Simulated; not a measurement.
# TiRu: further runs on the relaxed cell

An exercise on one series of results from a longer session: the logs are not shown, and one member is left open.

Program: an electronic-structure code. Level of theory: DFT r2SCAN, scalar-relativistic, plane waves, PAW. These are calculated values, not measurements.

1 further run of the same task is left out (set aside as unsound or not needed).

**The structure to begin with**

It takes space group Pm-3m (No. 221, cubic). Conventional cell: a = 3.066 Å, b = 3.066 Å, c = 3.066 Å, α = 90.00°, β = 90.00°, γ = 90.00°. Ti (site symmetry m-3m) has 8 Ru at 2.66 Å as nearest neighbours. Ru (site symmetry m-3m) has 8 Ti at 2.66 Å as nearest neighbours.

As a file:

```
CELL_PARAMETERS angstrom
3.06614 0.00000 0.00000
0.00000 3.06614 0.00000
0.00000 0.00000 3.06614
ATOMIC_POSITIONS crystal
Ti 0.50000 0.50000 0.50000
Ru 0.00000 0.00000 0.00000
```

This cell was relaxed beforehand with the same method: volume 14.41 Å³/atom, gap on the mesh none (metal).

The first run:

input.yaml reads:

```yaml
crystal:
  lattice:
    - [3.0661356794, 0.0, 0.0]
    - [0.0, 3.0661356794, 0.0]
    - [0.0, 0.0, 3.0661356794]
  atoms:
    - { symbol: Ti, position: [0.5, 0.5, 0.5] }
    - { symbol: Ru, position: [0.0, 0.0, 0.0] }
basis:
  ecutwfc: 500
kpoints:
  mp_grid: { grid: [14, 14, 14] }
  band_path:
    path:
      - [[0.0, 0.0, 0.0], [0.0, 0.5, 0.0], [0.5, 0.5, 0.0], [0.0, 0.0, 0.0], [0.5, 0.5, 0.5], [0.0, 0.5, 0.0]]
      - [[0.5, 0.5, 0.5], [0.5, 0.5, 0.0]]
    npoints: 14
hamiltonian:
  xc: r2scan
scf:
  occupations: { method: gaussian, width: 0.1 }
  n_extra_bands: 6
output:
  forces: true
  stress: true
  eigenvalues: true
  populations: true
  dos: { projected: true, de: 0.02, nscf_kmesh: { grid: [21, 21, 21] } }
  bader: true
  write_density: true
  write_potential: true
  elf: true
  volumetric_format: npy
```

Launch:

```bash
$ dft run input.yaml --threads 1 --pin off --max-ram 2560MiB --backend cpu --events-out ev --progress --plain --runs-dir out
```

Steps of the session up to this table: Static run: bands, density of states and charges; Point at V/V0 = 0.97; Volume × 1.03; Point at V/V0 = 0.94; The cell scaled to 1.06 of its volume.

One of the session's tables, all rows but one given; the rest of the session is left out.

It belongs to the step «Fit of the equation of state». 

```
volume (Å³/atom)  energy above the lowest point (meV/atom)  pressure (GPa)
          13.548                                      41.3           16.20
          13.980                                         ?               ?
          14.413                                       0.0            0.00
          14.845                                       8.8           -6.34
          15.277                                      33.5          -11.76
```

Estimate the missing values for volume (Å³/atom) = 13.980.

Worked estimate for «energy above the lowest point (meV/atom)». A straight line through the neighbours (13.548, 41.3) and (14.413, 0.0) gives 41.3 + (0.0 − 41.3) × (13.980 − 13.548) / (14.413 − 13.548) = 20.7; a parabola fitted to 3 rows on both sides gives 10.9.

The run gave: energy above the lowest point (meV/atom): 9.7; pressure (GPa): 7.45. In «energy above the lowest point (meV/atom)» the line misses by +11.0 and the parabola by +1.2.

Caveats from the session: The projections leave out shells that the potentials don't hold, such as empty d states.

Wall time of the runs with 2 atoms in the input, where recorded: r2SCAN single point (5 runs), 4.8 to 20 s each; r2SCAN cell relaxation, 21 s. They ran on one thread of Intel Xeon Platinum 8488C (Sapphire Rapids). The times give a sense of scale, and aren't a controlled comparison. The hosts were shared, so the times are rough. The program was a development build.
